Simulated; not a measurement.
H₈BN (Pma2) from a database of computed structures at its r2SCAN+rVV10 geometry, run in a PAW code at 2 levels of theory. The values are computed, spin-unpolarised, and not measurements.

The HSE06 input:
```yaml
crystal:
  lattice:
    - [8.290204015, 0.0, 0.0]
    - [0.0, 4.0409122641, 0.0]
    - [0.0, 0.0, 3.9909207029]
  atoms:
    - { symbol: B, position: [0.75, 0.4703677838, 0.4994988146] }
    - { symbol: B, position: [0.25, 0.5296322162, 0.4994988146] }
    - { symbol: H, position: [0.4224626794, 0.8665860318, 0.922723976] }
    - { symbol: H, position: [0.5775373206, 0.1334139682, 0.922723976] }
    - { symbol: H, position: [0.0775373206, 0.8665860318, 0.922723976] }
    - { symbol: H, position: [0.9224626794, 0.1334139682, 0.922723976] }
    - { symbol: H, position: [0.4340433272, 0.1591552304, 0.2198624835] }
    - { symbol: H, position: [0.5659566728, 0.8408447696, 0.2198624835] }
    - { symbol: H, position: [0.0659566728, 0.1591552304, 0.2198624835] }
    - { symbol: H, position: [0.9340433272, 0.8408447696, 0.2198624835] }
    - { symbol: H, position: [0.8699418009, 0.6040323563, 0.6120408935] }
    - { symbol: H, position: [0.1300581991, 0.3959676437, 0.6120408935] }
    - { symbol: H, position: [0.6300581991, 0.6040323563, 0.6120408935] }
    - { symbol: H, position: [0.3699418009, 0.3959676437, 0.6120408935] }
    - { symbol: H, position: [0.75, 0.1772802014, 0.5782354226] }
    - { symbol: H, position: [0.25, 0.8227197986, 0.5782354226] }
    - { symbol: H, position: [0.75, 0.4887869054, 0.1936035581] }
    - { symbol: H, position: [0.25, 0.5112130946, 0.1936035581] }
    - { symbol: "N", position: [0.5, 0.0, 0.0714074988] }
    - { symbol: "N", position: [0.0, 0.0, 0.0714074988] }
kpoints:
  mp_grid: { grid: [2, 4, 4] }
  band_path:
    path:
      - [0.0, 0.0, 0.0]
      - [0.5, 0.0, 0.0]
      - [0.5, 0.5, 0.0]
      - [0.0, 0.5, 0.0]
      - [0.0, 0.0, 0.5]
      - [0.5, 0.0, 0.5]
      - [0.5, 0.5, 0.5]
      - [0.0, 0.5, 0.5]
    npoints: 1
hamiltonian:
  xc: hse06
scf:
  occupations: { method: fixed }
  n_extra_bands: 9
output:
  forces: true
  stress: true
  eigenvalues: true
  write_density: true
  write_potential: true
  elf: true
  volumetric_format: npy
```

Main results, then, where recorded, the levels near the gap in eV from the Fermi energy (columns number the bands from 0), one row a point of the path (Γ, X, S, Y, Z, U, R, T):
```
Crystal: 20 atoms, lattice volume = 133.696 Å³
Symmetry: 4 space group operations
Space group: Pma2 (ITA 28)
```
```
Basis set: ecut = 420 eV, 2639 PW (Γ)
k-points: 18 of 32 (time reversal used)
SCF 1 stopped early in 3 iterations: F = -1337.420283 eV  dr2 = 4.00e-4
Exchange kernel: α = 0.2500, screened, ω = 0.2079 Å⁻¹, Wigner–Seitz truncation, v(0) = 1036.0146 eV·Å³, q-mesh 2×4×4
SCF 2 stopped early in 6 iterations: F = -1338.111050 eV  dr2 = 1.97e-7
hybrid outer 1: dexx = +7.173e-3 eV, tail = 1.35e-5 eV
SCF 3 converged in 4 iterations: F = -1338.111171 eV  dr2 = 8.66e-10
hybrid outer 2: dexx = +2.226e-7 eV, tail = 5.11e-9 eV, Δε = 6.53e-4 eV, ΔF = 1.66e-3 eV/Å
Free energy (F): -1338.111171 eV
Fermi energy:    -1.869368 eV
--- Forces (eV/Å), atoms counted from 1 ---
  atom   1  B       0.00000      0.01126      0.00137
  atom   2  B       0.00000    -0.01126      0.00137
  atom   3  H       0.05496      0.04486      0.05171
  atom   4  H     -0.05496    -0.04486      0.05171
  atom   5  H     -0.05496      0.04486      0.05171
  atom   6  H       0.05496    -0.04486      0.05171
  atom   7  H       0.03921    -0.05163    -0.04763
  atom   8  H     -0.03921      0.05163    -0.04763
  atom   9  H     -0.03921    -0.05163    -0.04763
  atom  10  H       0.03921      0.05163    -0.04763
  atom  11  H     -0.02295    -0.01198    -0.02150
  atom  12  H       0.02295      0.01198    -0.02150
  atom  13  H       0.02295    -0.01198    -0.02150
  atom  14  H     -0.02295      0.01198    -0.02150
  atom  15  H       0.00000      0.03821      0.00350
  atom  16  H       0.00000    -0.03821      0.00350
  atom  17  H       0.00000      0.00031      0.03627
  atom  18  H       0.00000    -0.00031      0.03627
  atom  19  N       0.00000      0.00000    -0.00629
  atom  20  N       0.00000      0.00000    -0.00629
--- Stress (GPa, compression-positive) ---
        0.761813       0.000000       0.000000
        0.000000       0.752066       0.000000
        0.000000       0.000000       0.711957
  P = ⅓ Tr σ = 0.7419 GPa (7.419 kbar)
```
```tsv
band_12	band_13	band_14	band_15	band_16	band_17	band_18
-0.432	-0.392	-0.315	-0.053	7.466	8.087	8.326
-0.428	-0.428	-0.144	-0.144	8.174	8.174	8.361
-1.114	-1.114	-0.033	-0.033	7.880	7.880	8.857
-1.496	-0.475	-0.257	0.000	6.962	8.682	8.771
-1.499	-0.457	-0.284	-0.280	7.138	8.697	8.977
-1.078	-1.078	-0.209	-0.209	8.037	8.037	9.073
-1.634	-1.634	-0.963	-0.963	8.113	8.113	9.141
-1.859	-1.569	-1.474	-0.218	7.279	8.862	9.111
```

HSE06 gives a direct gap of 6.96 eV at Y.

Question: In the first input these blocks are replaced (the band path and keys that only write files left aside):
```yaml
hamiltonian:
  xc: pbe0
```
What comes out?

Answer:
```
Basis set: ecut = 420 eV, 2639 PW (Γ)
k-points: 18 of 32 (time reversal used)
SCF 1 stopped early in 3 iterations: F = -1337.419157 eV  dr2 = 3.99e-4
Exchange kernel: α = 0.2500, full range, Wigner–Seitz truncation, v(0) = 9030.9829 eV·Å³, q-mesh 2×4×4
SCF 2 stopped early in 6 iterations: F = -1338.439670 eV  dr2 = 6.90e-7
hybrid outer 1: dexx = +9.717e-3 eV, tail = 1.80e-5 eV
SCF 3 converged in 4 iterations: F = -1338.439812 eV  dr2 = 1.40e-9
hybrid outer 2: dexx = +4.423e-7 eV, tail = 8.26e-9 eV, Δε = 6.98e-4 eV, ΔF = 1.83e-3 eV/Å
Free energy (F): -1338.439812 eV
Fermi energy:    -2.267828 eV
--- Forces (eV/Å), atoms counted from 1 ---
  atom   1  B       0.00000      0.00940      0.00111
  atom   2  B       0.00000    -0.00940      0.00111
  atom   3  H       0.05448      0.04434      0.05128
  atom   4  H     -0.05448    -0.04434      0.05128
  atom   5  H     -0.05448      0.04434      0.05128
  atom   6  H       0.05448    -0.04434      0.05128
  atom   7  H       0.03981    -0.05203    -0.04804
  atom   8  H     -0.03981      0.05203    -0.04804
  atom   9  H     -0.03981    -0.05203    -0.04804
  atom  10  H       0.03981      0.05203    -0.04804
  atom  11  H     -0.01790    -0.00943    -0.01857
  atom  12  H       0.01790      0.00943    -0.01857
  atom  13  H       0.01790    -0.00943    -0.01857
  atom  14  H     -0.01790      0.00943    -0.01857
  atom  15  H       0.00000      0.03181      0.00489
  atom  16  H       0.00000    -0.03181      0.00489
  atom  17  H       0.00000      0.00155      0.02950
  atom  18  H       0.00000    -0.00155      0.02950
  atom  19  N       0.00000      0.00000    -0.00487
  atom  20  N       0.00000      0.00000    -0.00487
--- Stress (GPa, compression-positive) ---
        0.710538       0.000000       0.000000
        0.000000       0.695381       0.000000
        0.000000       0.000000       0.660502
  P = ⅓ Tr σ = 0.6888 GPa (6.888 kbar)
```
```tsv
band_12	band_13	band_14	band_15	band_16	band_17	band_18
-0.437	-0.393	-0.317	-0.056	8.215	8.833	9.071
-0.431	-0.431	-0.147	-0.147	8.928	8.928	9.113
-1.127	-1.127	-0.033	-0.033	8.634	8.634	9.614
-1.511	-0.481	-0.260	0.000	7.707	9.436	9.533
-1.514	-0.462	-0.284	-0.284	7.884	9.455	9.739
-1.090	-1.090	-0.211	-0.211	8.792	8.792	9.832
-1.652	-1.652	-0.975	-0.975	8.864	8.864	9.897
-1.884	-1.586	-1.490	-0.219	8.025	9.615	9.865
```
The PBE0 gap is direct at Y: 7.71 eV. With the atoms held, the mean pressure is +0.7 GPa (compression positive). The stress of a hybrid is loosely converged here.

Totals of different functionals can't be compared.

The meshes of the hybrids are coarse, so their gaps aren't converged to the digits shown.

Time and hardware: 5 timed runs behind this (inputs of 20 atoms) needed 4.9 to 38 s of wall time each (median 30 s), on one NVIDIA H100 GPU, with 2 threads of AMD EPYC 7R13 (Zen 3). For example: PBE band structure, 4.9 s; HSE06 single point, 20 s; r2SCAN+rVV10 relaxation, 31 s; PBE0 single point, 38 s. The times give a sense of scale, and aren't a controlled comparison. The hosts were shared, and the program was a development build.
